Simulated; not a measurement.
SnS:

```
Sn S
1.0
     0.00000    3.26514    3.26514
     3.26514    0.00000    3.26514
     3.26514    3.26514    0.00000
Sn S
1 1
Direct
  0.00000 0.00000 0.00000
  0.25000 0.25000 0.25000
```

Measurements of this composition are mostly on another form, of space group No. 62.

Base run:

```yaml
Program: an electronic-structure code
Functional: PBEsol
Potentials_or_basis: all-electron LAPW, scalar-relativistic
Cutoff: 191 eV (chosen from the basis error)
Basis_error_allowed: 0.001 eV/atom
k_mesh: 7 × 7 × 7
Occupations: gaussian, width 0.05 eV
Spin: no spin polarisation
```

Its results: band gap on the k mesh 0.32 eV, indirect (least direct gap 0.74 eV); pressure -1.8 GPa.

The run is repeated on the same cell with these changes: functional from PBEsol to RPBE. What comes out?

Band gap on the k mesh 0.51 eV, indirect (least direct gap 0.90 eV); pressure 1.3 GPa.

RPBE binds less tightly than PBEsol, so the same cell stands under more pressure.

Caveats: spin-orbit coupling is left out, which moves the levels of the heavy elements; an odd mesh through Γ misses points on the zone boundary, where band edges often lie.

Wall times with 2 atoms in the input: PBEsol single point, 10 s; RPBE single point, 13 s. They ran on one thread of Intel Xeon at 2.7 GHz. Each time covers all that its run computed. The hosts were shared, so the times are rough. The program was a development build.
